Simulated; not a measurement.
Structure: Cu₃Ag₃P₂S₈ (P1) from a database of computed structures, at its r2SCAN minimum. The symmetry is P1 (No. 1, triclinic); a = 6.262 Å, b = 6.368 Å, c = 7.701 Å, α = 89.6°, β = 89.6°, γ = 89.5° in the conventional setting, 19.19 Å³ an atom. Cu is surrounded by 4 S at 2.30–2.33 Å; Cu is surrounded by 4 S at 2.29–2.34 Å; Cu is surrounded by 4 S at 2.27–2.29 Å; Ag is surrounded by 4 S at 2.49–2.56 Å; Ag is surrounded by 4 S at 2.51–2.59 Å; Ag is surrounded by 4 S at 2.54–2.61 Å; P is surrounded by 4 S at 2.05–2.10 Å; P is surrounded by 4 S at 2.06–2.09 Å (further sites aren't listed).

```cif
data_structure
_symmetry_space_group_name_H-M 'P1'
_symmetry_Int_Tables_number 1
_cell_length_a 6.2621
_cell_length_b 6.3679
_cell_length_c 7.7011
_cell_angle_alpha 89.603
_cell_angle_beta 89.631
_cell_angle_gamma 89.496
_cell_volume 307.07
loop_
_atom_site_label
_atom_site_type_symbol
_atom_site_symmetry_multiplicity
_atom_site_Wyckoff_symbol
_atom_site_fract_x
_atom_site_fract_y
_atom_site_fract_z
_atom_site_occupancy
Cu1 Cu 1 a 0.50693 0.68140 0.75042 1
Cu2 Cu 1 a 0.50051 0.69690 0.25505 1
Cu3 Cu 1 a 0.01533 0.32616 0.74978 1
Ag1 Ag 1 a 0.02052 0.31440 0.24347 1
Ag2 Ag 1 a 0.01298 0.83960 0.50358 1
Ag3 Ag 1 a 0.49727 0.13847 0.99423 1
P1 P 1 a 0.50726 0.18785 0.50532 1
P2 P 1 a 0.99376 0.81372 0.99552 1
S1 S 1 a 0.41289 0.87235 0.50487 1
S2 S 1 a 0.90294 0.12429 0.97872 1
S3 S 1 a 0.83370 0.20252 0.51765 1
S4 S 1 a 0.32622 0.77541 0.00036 1
S5 S 1 a 0.87205 0.65574 0.78149 1
S6 S 1 a 0.86502 0.68701 0.21951 1
S7 S 1 a 0.37535 0.34255 0.71956 1
S8 S 1 a 0.41329 0.34161 0.28047 1
```

The questions ask for values computed with a PAW code on this geometry. Calculated for a static, non-magnetic cell.

Given (4×4×4 mesh): The PBE gap is indirect, 1.07 eV (Z to Γ), below the direct gap of 1.20 eV at Γ.

Question: What does PBE+SOC give for the gap (4×4×4 mesh)?

Answer: The PBE+SOC gap is indirect, 1.06 eV (Z to Γ), below the direct gap of 1.19 eV at Γ. The gap differs by -0.01 eV from PBE's.

Question: Estimate the gap with r2SCAN on 4×4×4.

Answer: With r2SCAN the valence top lies at Z and the conduction bottom at Γ, 1.46 eV higher; the smallest vertical gap, at Γ, is 1.57 eV. The gap differs by +0.39 eV from PBE's.

Question: What do these levels agree on?

Answer: For gaps to 0.1 eV, spin-orbit coupling (up to 0.01 eV here) can be left out. All these functionals give a gap of the same kind, indirect.

Only the levels marked +SOC include spin-orbit coupling.

Set aside, since their points miss a band edge that the other levels read or their mesh is too coarse: HSE06, PBE0.

Run times: 5 timed runs behind this (inputs of 16 atoms) took 26 to 87 s of wall time each (median 51 s), on one NVIDIA H100 GPU, with 2 threads of AMD EPYC 7R13 (Zen 3). For example: r2SCAN single point, 26 s; PBE band structure, 35 s; r2SCAN relaxation, 51 s; PBE relaxation, 87 s. Each time covers all that its run computed. The hosts were shared with other jobs. The program was a development build.
